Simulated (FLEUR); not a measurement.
# ZrS (Fm-3m) in FLEUR: convergence with k mesh

Aim: find how far k mesh must go before the results for ZrS settle, at PBE. This setting moves, with any that are tied to it; all else stays.

Everything below comes from runs of FLEUR MaX-R8.1 (later development tree). Logs are shortened: lines on timing, memory, paths and dates and some standing lists are left out, and cuts for length are marked.

### 1 The structure

Symmetry: Fm-3m, No. 225, cubic system. The conventional cell has a = 5.250 Å, b = 5.250 Å, c = 5.250 Å, α = 90.00°, β = 90.00°, γ = 90.00°. Zr (site symmetry m-3m) has 6 S at 2.62 Å as nearest neighbours. S (site symmetry m-3m) is surrounded by 6 Zr at 2.62 Å.

### 2 With k mesh 2 × 2 × 2

Input file inp.xml:

```xml
<?xml version="1.0" encoding="UTF-8" standalone="no"?>
<fleurInput fleurInputVersion="0.39">
   <comment>
      ZrS                                                                                                 
   </comment>
   <calculationSetup>
      <cutoffs Kmax="5.03" Gmax="15.6" GmaxXC="15.6" numbands="0"/>
      <scfLoop itmax="60" minDistance="0.00001" maxIterBroyd="15" imix="Anderson" alpha="0.05" precondParam="0.0" spinf="2.0" sdNocoIR="T"/>
      <coreElectrons ctail="T" frcor="F" kcrel="0" coretail_lmax="0"/>
      <xcFunctional name="pbe" relativisticCorrections="F"/>
      <magnetism jspins="1"/>
      <soc l_soc="F" theta="0.0" phi="0.0" spav="F"/>
      <expertModes spex="0" secvar="F"/>
      <geometryOptimization l_f="T" forcealpha="1.0" forcemix="BFGS" epsdisp="0.0005" epsforce="0.0002"/>
      <ldaU l_linMix="F" mixParam="0.05" spinf="1.0"/>
   </calculationSetup>
   <cell>
      <bzIntegration valenceElectrons="18.0" mode="hist" fermiSmearingEnergy="0.00183747">
         <kPointListSelection listName="default-1"/>
         <!-- k-points included here -->
         <xi:include xmlns:xi="http://www.w3.org/2001/XInclude" href="kpts.xml"> </xi:include>
      </bzIntegration>
      <!-- symmetry operations included here -->
      <xi:include xmlns:xi="http://www.w3.org/2001/XInclude" href="sym.xml"> </xi:include>
      <bulkLattice scale="1.0">
         <bravaisMatrix>
            <row-1>    0.0000000000000000     4.9605310770749993     4.9605310770749993</row-1>
            <row-2>    4.9605310770749993     0.0000000000000000     4.9605310770749993</row-2>
            <row-3>    4.9605310770749993     4.9605310770749993     0.0000000000000000</row-3>
         </bravaisMatrix>
      </bulkLattice>
   </cell>
   <atomSpecies>
      <species name="Zirconium (Zr)" element="Zr" atomicNumber="40">
         <mtSphere radius="2.6" gridPoints="869" logIncrement="0.015"/>
         <atomicCutoffs lmax="10" lnonsphr="10"/>
         <electronConfig flipSpins="F">
            <coreConfig>(1s1/2) (2s1/2) (2p1/2) (2p3/2) (3s1/2) (3p1/2) (3p3/2) (3d3/2) (3d5/2)</coreConfig>
            <valenceConfig>(4s1/2) (4p1/2) (4p3/2) (5s1/2) (4d3/2) (4d5/2)</valenceConfig>
            <stateOccupation state="(4d3/2)" spinUp="0.400000" spinDown="0.400000"/>
            <stateOccupation state="(4d5/2)" spinUp="0.600000" spinDown="0.600000"/>
         </electronConfig>
         <energyParameters s="5" p="5" d="4" f="4"/>
         <lo type="SCLO" l="0" n="4" eDeriv="0"/>
         <lo type="SCLO" l="1" n="4" eDeriv="0"/>
         <lo type="SCLO" l="1" n="4" eDeriv="1"/>
         <lo type="SCLO" l="2" n="4" eDeriv="2"/>
         <lo type="SCLO" l="3" n="4" eDeriv="2"/>
      </species>
      <species name="Sulfur (S)" element="S" atomicNumber="16">
         <mtSphere radius="1.95" gridPoints="651" logIncrement="0.018"/>
         <atomicCutoffs lmax="8" lnonsphr="8"/>
         <electronConfig flipSpins="F">
            <coreConfig>(1s1/2) (2s1/2) (2p1/2) (2p3/2)</coreConfig>
            <valenceConfig>(3s1/2) (3p1/2) (3p3/2)</valenceConfig>
            <stateOccupation state="(3p1/2)" spinUp="0.666667" spinDown="0.666667"/>
            <stateOccupation state="(3p3/2)" spinUp="1.333333" spinDown="1.333333"/>
         </electronConfig>
         <energyParameters s="3" p="3" d="3" f="4"/>
         <lo type="SCLO" l="0" n="3" eDeriv="2"/>
         <lo type="SCLO" l="1" n="3" eDeriv="2"/>
         <lo type="SCLO" l="2" n="3" eDeriv="2"/>
         <lo type="SCLO" l="3" n="4" eDeriv="2"/>
      </species>
   </atomSpecies>
   <atomGroups>
      <atomGroup species="Zirconium (Zr)">
         <relPos label="                   1">.0000000000 .0000000000 .0000000000</relPos>
         <force calculate="T" relaxXYZ="TTT"/>
      </atomGroup>
      <atomGroup species="Sulfur (S)">
         <relPos label="                   2">1.000/2.000 1.000/2.000 1.000/2.000</relPos>
         <force calculate="T" relaxXYZ="TTT"/>
      </atomGroup>
   </atomGroups>
   <output dos="F" band="F" slice="F">
      <checks vchk="F" cdinf="F"/>
      <bandDOS minEnergy="-.5*Htr" maxEnergy="0.5*Htr" sigma="0.015" storeEVData="T"/>
      <vacuumDOS vacdos="F" integ="F" star="F" nstars="0" locx1="0.0" locy1="0.0" locx2="0.0" locy2="0.0" nstm="0" tworkf="0.0"/>
      <unfoldingBand unfoldBand="F" supercellX="1" supercellY="1" supercellZ="1"/>
      <plotting iplot="0" polar="F">
         <plot TwoD="T" vec1="  1.0  0.0  0.0" vec2="  0.0  1.0  0.0" vec3="  0.0  0.0  1.0" zero="  0.0  0.0  0.0" file="plot"/>
      </plotting>
      <chargeDensitySlicing numkpt="0" minEigenval="0.0" maxEigenval="0.0" nnne="0" pallst="F"/>
      <specialOutput eonly="F"/>
      <moessbauerParams electricFieldGradient="T" isomerShift="T" coreHyperfine="T" valenceHyperfine="T"/>
      <magneticCircularDichroism mcd="F" energyLo="-10.0" energyUp="0.0"/>
   </output>
  <!-- We include the file relax.xml here to enable relaxations (see documentation) -->
  <xi:include xmlns:xi="http://www.w3.org/2001/XInclude" href="relax.xml"> <xi:fallback/> </xi:include>
</fleurInput>
```

Input file crystal.txt:

```
ZrS
&input cartesian=F /
0.0000000000  2.6250000000  2.6250000000
2.6250000000  0.0000000000  2.6250000000
2.6250000000  2.6250000000  0.0000000000
1.8897261246
1.0 1.0 1.0

2
40 0.0000000000  0.0000000000  0.0000000000
16 0.5000000000  0.5000000000  0.5000000000

&kpt div1=2 div2=2 div3=2 gamma=T /
```

Potentials or basis: all-electron, FLAPW.

Run with:

```
$ inpgen -f crystal.txt -profile fastHighL
$ # inp.xml edited to the form shown
$ fleur_MPI
```

Wall time 15 s (1 thread of Arm Neoverse V2, shared host); peak memory 0.07 GiB.

What came out:

```
Free energy                                           : -108805.6473 eV
Valence electrons inside the program's atomic spheres : Zr 10.00; S 3.88 (radii Zr 2.6, S 1.95 bohr)
```

### 3 With k mesh 4 × 4 × 4

inp.xml is that of step 2.

Changes to crystal.txt since step 2:

```diff
@@ -12,2 +12,2 @@
 
-&kpt div1=2 div2=2 div3=2 gamma=T /
+&kpt div1=4 div2=4 div3=4 gamma=T /
```

Potentials or basis: all-electron, FLAPW.

Run with:

```
$ inpgen -f crystal.txt -profile fastHighL
$ # inp.xml edited to the form shown
$ fleur_MPI
```

It took 25 s on 1 thread of Arm Neoverse V2, shared host; peak memory 0.07 GiB.

What came out:

```
Free energy                                           : -108805.1854 eV
Band gap on the k mesh                                : none (metal or under the smearing width)
Valence electrons inside the program's atomic spheres : Zr 10.02; S 3.83 (radii Zr 2.6, S 1.95 bohr)
```

### 4 With k mesh 5 × 5 × 5

inp.xml is that of step 3.

Changes to crystal.txt since step 3:

```diff
@@ -12,2 +12,2 @@
 
-&kpt div1=4 div2=4 div3=4 gamma=T /
+&kpt div1=5 div2=5 div3=5 gamma=T /
```

Run with:

```
$ inpgen -f crystal.txt -profile fastHighL
$ # inp.xml edited to the form shown
$ fleur_MPI
```

It took 30 s on 1 thread of Arm Neoverse V2, shared host; peak memory 0.07 GiB.

What came out:

| Property | Result |
| --- | --- |
| Free energy | -108805.2126 eV |
| Band gap on the k mesh | none (metal or under the smearing width) |
| Valence electrons inside the program's atomic spheres | Zr 10.02; S 3.84 (radii Zr 2.6, S 1.95 bohr) |

### 5 With k mesh 6 × 6 × 6

inp.xml is that of step 4.

Changes to crystal.txt since step 4:

```diff
@@ -12,2 +12,2 @@
 
-&kpt div1=5 div2=5 div3=5 gamma=T /
+&kpt div1=6 div2=6 div3=6 gamma=T /
```

Run with:

```
$ inpgen -f crystal.txt -profile fastHighL
$ # inp.xml edited to the form shown
$ fleur_MPI
```

Wall time 39 s (1 thread of Arm Neoverse V2, shared host); peak memory 0.07 GiB.

What came out:

| Property | Result |
| --- | --- |
| Free energy | -108805.1234 eV |
| Band gap on the k mesh | none (metal or under the smearing width) |
| Valence electrons inside the program's atomic spheres | Zr 10.01; S 3.84 (radii Zr 2.6, S 1.95 bohr) |

### 6 With k mesh 8 × 8 × 8

inp.xml is that of step 5.

Changes to crystal.txt since step 5:

```diff
@@ -12,2 +12,2 @@
 
-&kpt div1=6 div2=6 div3=6 gamma=T /
+&kpt div1=8 div2=8 div3=8 gamma=T /
```

Potentials or basis: all-electron, FLAPW.

Run with:

```
$ inpgen -f crystal.txt -profile fastHighL
$ # inp.xml edited to the form shown
$ fleur_MPI
```

Wall time 63 s (1 thread of Arm Neoverse V2, shared host); peak memory 0.07 GiB.

Results:

| Property | Result |
| --- | --- |
| Free energy | -108805.1589 eV |
| Band gap on the k mesh | none (metal or under the smearing width) |
| Valence electrons inside the program's atomic spheres | Zr 10.02; S 3.83 (radii Zr 2.6, S 1.95 bohr) |

### 7 With k mesh 9 × 9 × 9

inp.xml is that of step 6.

Changes to crystal.txt since step 6:

```diff
@@ -12,2 +12,2 @@
 
-&kpt div1=8 div2=8 div3=8 gamma=T /
+&kpt div1=9 div2=9 div3=9 gamma=T /
```

Run with:

```
$ inpgen -f crystal.txt -profile fastHighL
$ # inp.xml edited to the form shown
$ fleur_MPI
```

It took 78 s on 1 thread of Arm Neoverse V2, shared host; peak memory 0.07 GiB.

Results:

* Free energy: -108805.1596 eV
* Band gap on the k mesh: none (metal or under the smearing width)
* Valence electrons inside the program's atomic spheres: Zr 10.01; S 3.84 (radii Zr 2.6, S 1.95 bohr)

### 8 With k mesh 11 × 11 × 11

inp.xml is that of step 7.

Changes to crystal.txt since step 7:

```diff
@@ -12,2 +12,2 @@
 
-&kpt div1=9 div2=9 div3=9 gamma=T /
+&kpt div1=11 div2=11 div3=11 gamma=T /
```

Run with:

```
$ inpgen -f crystal.txt -profile fastHighL
$ # inp.xml edited to the form shown
$ fleur_MPI
```

It took 1.9 min on 1 thread of Arm Neoverse V2, shared host; peak memory 0.07 GiB.

What came out:

```yaml
Free_energy: -108805.1540 eV
Band_gap_on_the_k_mesh: none (metal or under the smearing width)
Valence_electrons_inside_the_program's_atomic_spheres: Zr 10.01; S 3.84 (radii Zr 2.6, S 1.95 bohr)
```

### 9 With k mesh 14 × 14 × 14

inp.xml is that of step 8.

Changes to crystal.txt since step 8:

```diff
@@ -12,2 +12,2 @@
 
-&kpt div1=11 div2=11 div3=11 gamma=T /
+&kpt div1=14 div2=14 div3=14 gamma=T /
```

Potentials or basis: all-electron, FLAPW.

Run with:

```
$ inpgen -f crystal.txt -profile fastHighL
$ # inp.xml edited to the form shown
$ fleur_MPI
```

Output:

```text
Welcome to FLEUR        (www.flapw.de)
      MaX-Release 8.1          (www.max-centre.eu)

 ========== k-point set info ==========
 Selected k-point list: default-1
 k-point list type: mesh
 14 x 14 x 14
 Number of k points: 104

 ------------Calculation Setup---------------------------
 Number of MPI-tasks      :            1
 Number of PE/node        :            1
 Number of OMP-threads    :            1
 Most efficient MPI parallelization for:
           1           2           4           8          13          26          52         104
 Additional eigenvalue parallelization possible
 Number of basis functions:          614
 Approximate size of matrices (H+S) per k-point:         0.006 GB
 --------------------------------------------------------
 Iteration:     1   Distance:       5.63941395 me/bohr^3
 Iteration:     2   Distance:       5.05096818 me/bohr^3
 Iteration:     3   Distance:       2.47810448 me/bohr^3
 Iteration:     4   Distance:       1.40572414 me/bohr^3
 Iteration:     5   Distance:       0.50466556 me/bohr^3
 Iteration:     6   Distance:       0.12662887 me/bohr^3
 Iteration:     7   Distance:       0.08052735 me/bohr^3
 Iteration:     8   Distance:       0.01348390 me/bohr^3
 Iteration:     9   Distance:       0.01207734 me/bohr^3
 Iteration:    10   Distance:       0.00106932 me/bohr^3
 Iteration:    11   Distance:       0.00028049 me/bohr^3
 Iteration:    12   Distance:       0.00020536 me/bohr^3
 Iteration:    13   Distance:       0.00002342 me/bohr^3
 Iteration:    14   Distance:       0.00000425 me/bohr^3

 ********************************************************************
 Run finished successfully
 Stop message:
   Structural relaxation: Done
 ********************************************************************
```

out.xml (last iteration):

```text
<iteration numberForCurrentRun="   15" overallNumber="   15">
         <energyParameters units="Htr">
            <atomicEP atomType="1" spin="1" branch="5s" branchLowest="-1.32" branchHighest="2.25" value="0.3156840784"/>
            <atomicEP atomType="1" spin="1" branch="5p" branchLowest="-0.46" branchHighest="2.88" value="0.4269391876"/>
            <atomicEP atomType="1" spin="1" branch="4d" branchLowest="-5.77" branchHighest="0.88" value="0.4268568446"/>
            <atomicEP atomType="1" spin="1" branch="4f" branchLowest="-9.99" branchHighest="2.22" value="0.6781629767"/>
            <loAtomicEP atomType="1" spin="1" branch="4s" branchLowest="-14.22" branchHighest="-1.32" value="-1.3611365885"/>
            <loAtomicEP atomType="1" spin="1" branch="4p" branchLowest="-11.02" branchHighest="-0.46" value="-0.5572428477"/>
            <loAtomicEP atomType="1" spin="1" branch="4p" branchLowest="-11.02" branchHighest="-0.46" value="-0.5572428477"/>
            <loAtomicEP atomType="1" spin="1" branch="4d" branchLowest="-5.77" branchHighest="0.88" value="0.4259455580"/>
            <loAtomicEP atomType="1" spin="1" branch="4f" branchLowest="-9.99" branchHighest="2.22" value="0.6781646565"/>
            <atomicEP atomType="2" spin="1" branch="3s" branchLowest="-7.15" branchHighest="0.93" value="-0.1404742400"/>
            <atomicEP atomType="2" spin="1" branch="3p" branchLowest="-5.12" branchHighest="1.52" value="0.1369735510"/>
            <atomicEP atomType="2" spin="1" branch="3d" branchLowest="-9.99" branchHighest="2.16" value="0.3730016020"/>
            <atomicEP atomType="2" spin="1" branch="4f" branchLowest="-9.99" branchHighest="4.90" value="0.5412583555"/>
            <loAtomicEP atomType="2" spin="1" branch="3s" branchLowest="-7.15" branchHighest="0.93" value="-0.1404742400"/>
[... 85 lines left out ...]
            <densityEffectivePotentialIntegral value="-6467.0455823742"/>
            <chargeDenXCDenIntegral value="-140.0885642271"/>
            <FockExchangeEnergyValence value="0.0000000000"/>
            <FockExchangeEnergyCore value="0.0000000000"/>
            <atomTypeDependentContributions atomType="1">
               <electronNucleiInteractionDifferentMTs value="4333.1894818664"/>
               <MadelungTerm value="-22.1837662732"/>
            </atomTypeDependentContributions>
            <atomTypeDependentContributions atomType="2">
               <electronNucleiInteractionDifferentMTs value="469.9053869211"/>
               <MadelungTerm value="-10.9910234938"/>
            </atomTypeDependentContributions>
            <tkbTimesEntropy value="0.0004486498"/>
            <freeEnergy value="-3998.5159315976"/>
            <extrapolationTo0K value="-3998.5157072727"/>
         </totalEnergy>
         <totalForcesOnRepresentativeAtoms units="Htr/bohr">
            <forceTotal atomType="1" x="0.000000" y="0.000000" z="0.000000" F_x="0.00000000" F_y="0.00000000" F_z="0.00000000"/>
            <forceTotal atomType="2" x="4.960531" y="4.960531" z="4.960531" F_x="0.00000000" F_y="0.00000000" F_z="0.00000000"/>
         </totalForcesOnRepresentativeAtoms>
      </iteration>
```

It took 3.4 min on 1 thread of Arm Neoverse V2, shared host; peak memory 0.08 GiB.

What came out:

* Free energy: -108805.1614 eV
* Band gap on the k mesh: none (metal or under the smearing width)
* Valence electrons inside the program's atomic spheres: Zr 10.01; S 3.84 (radii Zr 2.6, S 1.95 bohr)

### 10 The series at a glance

| k mesh | energy less the tightest run, at zero smearing (meV/atom) | SCF cycles | CPU time (s) | peak memory (GiB) |
| --- | --- | --- | --- | --- |
| 2 × 2 × 2 | -245.97 | 15 | 15 | 0.07 |
| 4 × 4 × 4 | -10.53 | 15 | 25 | 0.07 |
| 5 × 5 × 5 | -26.74 | 16 | 30 | 0.07 |
| 6 × 6 × 6 | 20.46 | 15 | 39 | 0.07 |
| 8 × 8 × 8 | 0.92 | 15 | 63 | 0.07 |
| 9 × 9 × 9 | 0.83 | 16 | 78 | 0.07 |
| 11 × 11 × 11 | 4.24 | 15 | 110 | 0.07 |
| 14 × 14 × 14 | 0.00 | 15 | 200 | 0.08 |

Not settled before the last step: the energy (to 1 meV/atom). Meshes of other sizes hit other points, so gaps and Fermi surfaces needn't settle smoothly. The tightest run that finished is the yardstick and may itself not be fully converged.
